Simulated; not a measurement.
# TaS2 (P6_3/mmc): a series of runs

The runs below take TaS2 through single point, equation of state, with RPBE+D3(BJ).

Everything below comes from runs of the program. Logs are shortened: lines on timing, memory, paths and dates and some standing lists are left out, and cuts for length are marked.

**1. Starting point**

Symmetry: P6_3/mmc, No. 194, hexagonal system. The conventional cell has a = 3.339 Å, b = 3.339 Å, c = 12.551 Å, α = 90.00°, β = 90.00°, γ = 120.00°. Ta (site symmetry -6m2) is surrounded by 6 S at 2.47 Å. S (site symmetry 3m) has 3 Ta at 2.47 Å as nearest neighbours.

The cell is a database's computed one.

**2. Single point, RPBE+D3(BJ), 18.98 Å³/atom (volume scaled by 0.94)**

File input.yaml:

```yaml
crystal:
  lattice:
    - [3.2703680265, 0.0, 0.0]
    - [-1.6351840132, 2.8322217906, 0.0]
    - [0.0, 0.0, 12.2948572403]
  atoms:
    - { symbol: Ta, position: [0.0, 0.0, 0.75] }
    - { symbol: Ta, position: [0.0, 0.0, 0.25] }
    - { symbol: S, position: [0.3333333333, 0.6666666667, 0.37346722] }
    - { symbol: S, position: [0.6666666667, 0.3333333333, 0.87346722] }
    - { symbol: S, position: [0.6666666667, 0.3333333333, 0.62653278] }
    - { symbol: S, position: [0.3333333333, 0.6666666667, 0.12653278] }
hamiltonian:
  xc: rpbe
  pseudopotentials: { kind: paw }
  dispersion: d3bj
kpoints:
  mp_grid: { grid: [9, 9, 3] }
scf:
  occupations: { method: fermi_dirac, width: 0.05 }
output:
  forces: true
  stress: true
  eigenvalues: true
```

Potentials or basis: built-in PAW.

On the command line:

```
$ dft run input.yaml --threads 2 --pin off --max-ram 5120MiB --backend cpu --events-out ev --progress --plain --runs-dir out
```

Standard output:

```text
Warning: RAYON_NUM_THREADS=2 ignored (pool sized by the plan → 2); use --threads N
Engine: dft, aarch64-unknown-linux-gnu
Pseudopotentials: kind: paw
Pseudopotential: Ta, paw, valence charge 13, recommended cutoff 420 eV (normal), Ta.paw
Pseudopotential: S, paw, valence charge 6, recommended cutoff 420 eV (normal), S.paw
Functional definition: RPBE
  parameter kappa = 0.804
  parameter beta = 0.06672455060314922
  exchange = rpbe_x(kappa = kappa, mu = beta*pi^2/3)
  correlation = pbe_c(beta = beta)
Crystal: 6 atoms, lattice volume = 113.880 Å³
Basis set: ecut = 420 eV, 2297 PW (Γ), exchange–correlation on 48×48×180 points (8 copies of the dense FFT grid, shifted against one another)
Bands: 31, of which v1, the nominal top of the filled ones, is band 25 counted from 1 (24 counted from 0)
Symmetry: 24 space group operations
Space group: P63/mmc (ITA 194), of the structure as read, at distance tolerance 4.8e-5 Å
k-points: 24 of 243
Non-local potential: Ta, projectors of the file, l = 0: 3, l = 1: 2, l = 2: 2, l = 3: 1
Non-local potential: S, projectors of the file, l = 0: 2, l = 1: 2, l = 2: 2
PAW form: soft (Blöchl's): semilocal exchange-correlation on the pseudo side does not see the compensation charge
PAW frozen core: Ta, regenerated for the run's functional, and the local potential with it (the file was generated under x = pbe(κ = 0.804, μ = 0.2195149727645171), c = pbe(β = 0.06672455060314922))
PAW frozen core: S, regenerated for the run's functional, and the local potential with it (the file was generated under x = pbe(κ = 0.804, μ = 0.2195149727645171), c = pbe(β = 0.06672455060314922))
PAW one-centre angular grid: Ta, 590 points (default); XC on 64 Gauss nodes
PAW one-centre angular grid: S, 110 points (default); XC on 64 Gauss nodes
Initial density: superposition of atomic densities (neutral atoms: chi_scale 0, normalization atom), corrected by the library's trained network
Initial wavefunctions: pseudopotential atomic-orbital guess
Functional: x = rpbe, c = pbe(β = 0.06672455060314922)
SCF iter   1: F=—  HF=-23530.239343 eV  |F-HF|=—  |Δ(HF+E_count)|=         —  Δρ=3.91e-3  dr2=6.46e-3  ethr=1.77e-3  ⟨swp⟩=6.0  Hψ=3472  notcnv=0  defer=4
preconditioner: auto → LDOS  [metal: Δε(μ)=0.119 eV  Ē_g=8.567 eV  σ=0.050 eV  W_gap=0.47  n_scr=26 (ndim 8)  ℏωp=20.3 eV  f_vac=0.016  D(μ)=4.13/eV (n_scr^D=40)  β→1.0]
SCF iter   2: F=—  HF=-23530.250020 eV  |F-HF|=—  |Δ(HF+E_count)|=   1.07e-2  Δρ=5.70e-4  dr2=3.85e-4  ethr=1.29e-5  ⟨swp⟩=2.2  Hψ=1540  notcnv=0  defer=23
SCF iter   3: F=—  HF=-23530.250250 eV  |F-HF|=—  |Δ(HF+E_count)|=   2.30e-4  Δρ=2.20e-4  dr2=8.78e-5  ethr=7.69e-7  ⟨swp⟩=2.2  Hψ=1152  notcnv=0  defer=23
SCF iter   4: F=—  HF=-23530.250065 eV  |F-HF|=—  |Δ(HF+E_count)|=   1.85e-4  Δρ=8.70e-5  dr2=1.61e-5  ethr=1.76e-7  ⟨swp⟩=2.0  Hψ=1128  notcnv=0  defer=23
SCF iter   5: F=—  HF=-23530.250064 eV  |F-HF|=—  |Δ(HF+E_count)|=   4.87e-7  Δρ=2.77e-5  dr2=2.13e-6  ethr=3.23e-8  ⟨swp⟩=2.0  Hψ=989  notcnv=0  defer=23
SCF iter   6: F=-23530.250064 eV  HF=-23530.250064 eV  |F-HF|=5.45e-8  |Δ(HF+E_count)|=   1.32e-7  Δρ=5.90e-6  dr2=7.84e-8  ethr=2.00e-10  ⟨swp⟩=9.0  Hψ=3563  notcnv=0
SCF 1 converged in 6 iterations: F = -23530.250064 eV  dr2 = 7.84e-8
SCF converged after 6 iterations
Free energy (F): -23530.250064 eV
Harris-Foulkes:  -23530.250064 eV  (|F-HF|=5.45e-8)
Internal energy: -23530.215534 eV  (E = F + TS)
E sigma→0 (E₀):  -23530.232799 eV
Entropy (-TS):   -0.034530 eV (-5.755 meV/atom)
Fermi energy:    9.939502 eV
--- Per-component energies (eV) ---
  E_band       = -366.449130
  E_kinetic    = 1171.052840
  E_local      = -3038.095823  (includes V_loc(G=0)·N_el)
  E_nonlocal   = 140.398603
  E_hartree    = 1184.175786
  E_xc         = -831.593612
  E_vxc        = -763.746842  (∫ρ·V_xc dr)
  E_paw        = -19232.950871  (= ΣΔE_a)
  E_vpaw       = -244.422025  (= ΣTr[D̂ρ^β])
  E_aug_tail   = 0.000304  (compensation charges beyond the density's cutoff)
  E_ewald      = -2910.316554
  E_disp       = -12.684280  (pairwise vdW)
  E_core_change = -0.201926  (= ΣΔE_core)
  E_smearing   = -0.034530  (= −TS)
  E_closure    = -0.000000  (closes the sum)
  Σ components = -23530.250064   (vs F -23530.250064, Δ=0.00e0)
--- Forces (eV/Å), atoms counted from 1 ---
  atom   1  Ta     0.00000000    -0.00000000    -0.00000000
  atom   2  Ta    -0.00000000     0.00000000     0.00000000
  atom   3  S      0.00000000     0.00000000     0.78722984
  atom   4  S      0.00000000    -0.00000000     0.78722984
  atom   5  S     -0.00000000    -0.00000000    -0.78722984
  atom   6  S     -0.00000000     0.00000000    -0.78722984
  max |Σ_I F_I| component: 5.09e-17 eV/Å
--- Stress (GPa, compression-positive) ---
       -8.528497       0.000000       0.000000
        0.000000      -8.528497      -0.000000
        0.000000      -0.000000       1.498446
  P = ⅓ Tr σ = -5.1862 GPa (-51.862 kbar)
--- Band table (eV; the first three rows and the last of 24) ---
  k-point 0: bands = ["-57.8110", "-57.8110", "-24.4001", "-24.4000", "-24.2353", "-24.2353", "-24.2353", "-24.2353", "-4.5614", "-4.3801", "-2.8642", "-2.5029", "3.6265", "4.5776", "7.2860", "7.2860", "7.3098", "7.3098", "7.5272", "8.5323", "8.5323", "8.5537", "8.5537", "9.5430", "10.6994", "11.7475", "13.3109", "13.3109", "13.4588", "13.4588", "13.5521"]
  k-point 1: bands = ["-57.8110", "-57.8110", "-24.4000", "-24.4000", "-24.2353", "-24.2353", "-24.2353", "-24.2353", "-4.5213", "-4.4314", "-2.7700", "-2.5903", "3.8254", "4.2880", "7.2919", "7.2919", "7.3038", "7.3038", "7.9783", "8.5378", "8.5378", "8.5485", "8.5485", "8.9032", "11.1414", "11.5949", "13.3343", "13.3343", "13.3997", "13.3997", "13.5951"]
  k-point 2: bands = ["-57.8089", "-57.8089", "-24.3911", "-24.3911", "-24.2811", "-24.2811", "-24.2456", "-24.2456", "-4.3719", "-4.1915", "-2.8053", "-2.4643", "3.8456", "4.7892", "6.7709", "6.8104", "7.1536", "7.4520", "7.4851", "7.9793", "8.2307", "8.2804", "8.5850", "9.6176", "10.6072", "11.2571", "13.1952", "13.3356", "13.3902", "13.4464", "13.5486"]
  k-point 23: bands = ["-57.7902", "-57.7902", "-24.5247", "-24.5247", "-24.4740", "-24.4740", "-24.3138", "-24.3138", "-2.2964", "-2.2964", "-2.0886", "-2.0886", "4.6228", "4.6228", "4.9805", "5.0883", "5.7827", "5.7827", "6.3341", "6.3341", "7.0339", "7.2359", "8.1346", "8.1346", "10.6920", "10.6920", "12.4298", "12.4478", "14.2938", "14.2938", "15.3354"]
```

Wall time 2.4 s (2 threads of Arm Neoverse V2, shared host); peak memory 0.39 GiB.

Results:

```yaml
Free_energy: -23530.2501 eV
Pressure: -5.2 GPa
Largest_force: 0.787 eV/Å
Band_gap_on_the_k_mesh: none (metal or under the smearing width)
```

Caveat: the PAW data sets come from PBE, with cores solved anew for the run's functional, which leaves a small shift of forces and pressure.

**3. Single point, RPBE+D3(BJ), 19.38 Å³/atom (volume scaled by 0.96)**

input.yaml, as its differences from that of step 2:

```diff
@@ -2,5 +2,5 @@
   lattice:
-    - [3.2703680265, 0.0, 0.0]
-    - [-1.6351840132, 2.8322217906, 0.0]
-    - [0.0, 0.0, 12.2948572403]
+    - [3.293399546, 0.0, 0.0]
+    - [-1.646699773, 2.8521676717, 0.0]
+    - [0.0, 0.0, 12.3814435947]
   atoms:
```

Potentials or basis: built-in PAW.

On the command line:

```
$ dft run input.yaml --threads 2 --pin off --max-ram 5120MiB --backend cpu --events-out ev --progress --plain --runs-dir out
```

Wall time 2.5 s (2 threads of Arm Neoverse V2, shared host); peak memory 0.4 GiB.

It converged, with:

```
Free energy            : -23530.1503 eV
Pressure               : -8.0 GPa
Largest force          : 0.402 eV/Å
Band gap on the k mesh : none (metal or under the smearing width)
```

Caveat: the PAW data sets come from PBE, with cores solved anew for the run's functional, which leaves a small shift of forces and pressure.

**4. Single point, RPBE+D3(BJ), 19.79 Å³/atom (volume scaled by 0.98)**

input.yaml, as its differences from that of step 3:

```diff
@@ -2,5 +2,5 @@
   lattice:
-    - [3.293399546, 0.0, 0.0]
-    - [-1.646699773, 2.8521676717, 0.0]
-    - [0.0, 0.0, 12.3814435947]
+    - [3.3161133641, 0.0, 0.0]
+    - [-1.6580566821, 2.8718384152, 0.0]
+    - [0.0, 0.0, 12.4668355593]
   atoms:
@@ -24 +24,5 @@
   eigenvalues: true
+  write_density: true
+  write_potential: true
+  elf: true
+  volumetric_format: npy
```

On the command line:

```
$ dft run input.yaml --threads 2 --pin off --max-ram 5120MiB --backend cpu --events-out ev --progress --plain --runs-dir out
```

Wall time 3.3 s (2 threads of Arm Neoverse V2, shared host); peak memory 0.4 GiB.

Results (log left out):

```
Free energy            : -23530.0108 eV
Pressure               : -10.4 GPa
Largest force          : 0.045 eV/Å
Band gap on the k mesh : none (metal or under the smearing width)
```

Caveat: the PAW data sets come from PBE, with cores solved anew for the run's functional, which leaves a small shift of forces and pressure.

**5. Single point, RPBE+D3(BJ), 20.19 Å³/atom**

input.yaml, as its differences from that of step 4:

```diff
@@ -2,5 +2,5 @@
   lattice:
-    - [3.3161133641, 0.0, 0.0]
-    - [-1.6580566821, 2.8718384152, 0.0]
-    - [0.0, 0.0, 12.4668355593]
+    - [3.3385202152, 0.0, 0.0]
+    - [-1.6692601076, 2.8912433174, 0.0]
+    - [0.0, 0.0, 12.55107349]
   atoms:
```

On the command line:

```
$ dft run input.yaml --threads 2 --pin off --max-ram 5120MiB --backend cpu --events-out ev --progress --plain --runs-dir out
```

Wall time 3.2 s (2 threads of Arm Neoverse V2, shared host); peak memory 0.4 GiB.

Results (log left out):

```yaml
Free_energy: -23529.8358 eV
Pressure: -12.7 GPa
Largest_force: 0.286 eV/Å
Band_gap_on_the_k_mesh: none (metal or under the smearing width)
```

Caveat: the PAW data sets come from PBE, with cores solved anew for the run's functional, which leaves a small shift of forces and pressure.

**6. Single point, RPBE+D3(BJ), 20.60 Å³/atom (volume scaled by 1.02)**

input.yaml, as its differences from that of step 5:

```diff
@@ -2,5 +2,5 @@
   lattice:
-    - [3.3385202152, 0.0, 0.0]
-    - [-1.6692601076, 2.8912433174, 0.0]
-    - [0.0, 0.0, 12.55107349]
+    - [3.3606302649, 0.0, 0.0]
+    - [-1.6803151325, 2.9103911822, 0.0]
+    - [0.0, 0.0, 12.6341956044]
   atoms:
@@ -24,5 +24 @@
   eigenvalues: true
-  write_density: true
-  write_potential: true
-  elf: true
-  volumetric_format: npy
```

Potentials or basis: built-in PAW.

On the command line:

```
$ dft run input.yaml --threads 2 --pin off --max-ram 5120MiB --backend cpu --events-out ev --progress --plain --runs-dir out
```

It took 2.5 s on 2 threads of Arm Neoverse V2, shared host; peak memory 0.4 GiB.

Results (log left out):

```
Free energy            : -23529.6290 eV
Pressure               : -14.6 GPa
Largest force          : 0.593 eV/Å
Band gap on the k mesh : none (metal or under the smearing width)
```

Caveat: the PAW data sets come from PBE, with cores solved anew for the run's functional, which leaves a small shift of forces and pressure.

**7. Single point, RPBE+D3(BJ), 21.00 Å³/atom (volume scaled by 1.04)**

input.yaml, as its differences from that of step 6:

```diff
@@ -2,5 +2,5 @@
   lattice:
-    - [3.3606302649, 0.0, 0.0]
-    - [-1.6803151325, 2.9103911822, 0.0]
-    - [0.0, 0.0, 12.6341956044]
+    - [3.3824531509, 0.0, 0.0]
+    - [-1.6912265754, 2.9292903558, 0.0]
+    - [0.0, 0.0, 12.7162381344]
   atoms:
@@ -24 +24,5 @@
   eigenvalues: true
+  write_density: true
+  write_potential: true
+  elf: true
+  volumetric_format: npy
```

On the command line:

```
$ dft run input.yaml --threads 2 --pin off --max-ram 5120MiB --backend cpu --events-out ev --progress --plain --runs-dir out
```

It took 3.4 s on 2 threads of Arm Neoverse V2, shared host; peak memory 0.41 GiB.

Results (log left out):

| Property | Result |
| --- | --- |
| Free energy | -23529.3940 eV |
| Pressure | -16.4 GPa |
| Largest force | 0.879 eV/Å |
| Band gap on the k mesh | none (metal or under the smearing width) |

Caveat: the PAW data sets come from PBE, with cores solved anew for the run's functional, which leaves a small shift of forces and pressure.

**8. Single point, RPBE+D3(BJ), 21.40 Å³/atom (volume scaled by 1.06)**

input.yaml, as its differences from that of step 7:

```diff
@@ -2,5 +2,5 @@
   lattice:
-    - [3.3824531509, 0.0, 0.0]
-    - [-1.6912265754, 2.9292903558, 0.0]
-    - [0.0, 0.0, 12.7162381344]
+    - [3.4039980193, 0.0, 0.0]
+    - [-1.7019990097, 2.9479487592, 0.0]
+    - [0.0, 0.0, 12.7972354656]
   atoms:
```

On the command line:

```
$ dft run input.yaml --threads 2 --pin off --max-ram 5120MiB --backend cpu --events-out ev --progress --plain --runs-dir out
```

Run time: 3.3 s. Hardware: 2 threads of Arm Neoverse V2, shared host; peak memory 0.41 GiB.

It converged, with:

- Free energy: -23529.1337 eV
- Pressure: -18.0 GPa
- Largest force: 1.145 eV/Å
- Band gap on the k mesh: none (metal or under the smearing width)

Caveat: the PAW data sets come from PBE, with cores solved anew for the run's functional, which leaves a small shift of forces and pressure; forces of over 1 eV/Å show positions far from the minimum, so gaps and moduli don't describe the material at rest.

**9. Equation of state, RPBE+D3(BJ)**

Potentials or basis: built-in PAW.

No new run: the results of the series are fitted here.

Results:

| Item | Value |
| --- | --- |
| Equilibrium volume | 18.33 Å³/atom (rough: see the caveat) |
| Bulk modulus at fixed shape and positions | 160 GPa (rough) |

Energy against volume, from the lowest point:
```tsv
volume (Å³/atom)	energy (meV/atom)
18.980	0.00
19.384	16.63
19.788	39.88
20.191	69.05
20.595	103.50
20.999	142.68
21.403	186.06
```

Caveat: the potentials were made for another functional, which shifts forces and pressure; the minimum lies near or beyond the end of the volumes run; the cell was scaled at fixed shape and fractional positions, which overstates the stiffness of a crystal with free parameters, most of all of layers and chains. Spin-orbit coupling is left out, which matters for the levels of Ta.
